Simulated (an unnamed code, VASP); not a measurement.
One calculation of ZrSe, two programs

The input INCAR:

```
SYSTEM = ZrSe
ALGO = Fast ; EDIFF = 1E-6
ENCUT = 520 ; GGA = PS
ISIF = 2 ; ISMEAR = 0
LASPH = .TRUE. ; LCHARG = .TRUE.
LELF = .TRUE. ; LREAL = .FALSE.
LVHAR = .TRUE. ; LWAVE = .FALSE.
NBANDS = 16 ; NELM = 100
PREC = Accurate ; SIGMA = 0.15
```

KPOINTS

```
k-points
0
G
  15 15 14
  0 0 0
```

POSCAR

```
ZrSe
1.0
    3.5775897394      0.0000000000      0.0000000000
   -1.7887948697      3.0982835987      0.0000000000
    0.0000000000      0.0000000000      3.6287711900
Zr Se
1 1
Direct
    0.3333333333      0.6666666667      0.0000000000
    0.6666666667      0.3333333333      0.5000000000
```

Input for the unnamed code:

```yaml
crystal:
  lattice:
    - [3.5775897394, 0.0, 0.0]
    - [-1.7887948697, 3.0982835987, 0.0]
    - [0.0, 0.0, 3.62877119]
  atoms:
    - { symbol: Zr, position: [0.3333333333, 0.6666666667, 0.0] }
    - { symbol: Se, position: [0.6666666667, 0.3333333333, 0.5] }
basis:
  ecutwfc: 420
kpoints:
  mp_grid: { grid: [15, 15, 14] }
hamiltonian:
  xc: pbesol
scf:
  occupations: { method: gaussian, width: 0.15 }
output:
  forces: true
  stress: true
  eigenvalues: true
```

The cell comes from a database or a generator and needn't be the stable form of this composition.

Alike in both runs: task single point; functional PBEsol; k mesh 15 × 15 × 14; occupations gaussian, width 0.15 eV; no spin polarisation.

```csv
,VASP,unnamed code
version,VASP 6.6.1,unnamed code
potentials or method,"VASP PAW PBE potentials, release 64 (Zr_sv, Se)","scalar-relativistic, plane waves, PAW"
plane-wave cutoff (eV),520,420
valence electrons in the cell,18,28
```

The unnamed code gave:

```
gap on the k mesh at the Fermi level (eV)       : none
pressure (GPa)                                  : -4.3
largest component of the traceless stress (GPa) : 0.19
```

Q: Estimate VASP's values.

A: gap on the k mesh at the Fermi level (eV): none; pressure (GPa): -4.0; largest component of the traceless stress (GPa): 0.14.

A gap of «none» marks a metal or a gap that the smearing closes. The two sets of potentials don't hold the same shells in valence.

Caveats: the PAW data sets were made with another functional, which shifts forces and pressure a little (VASP).
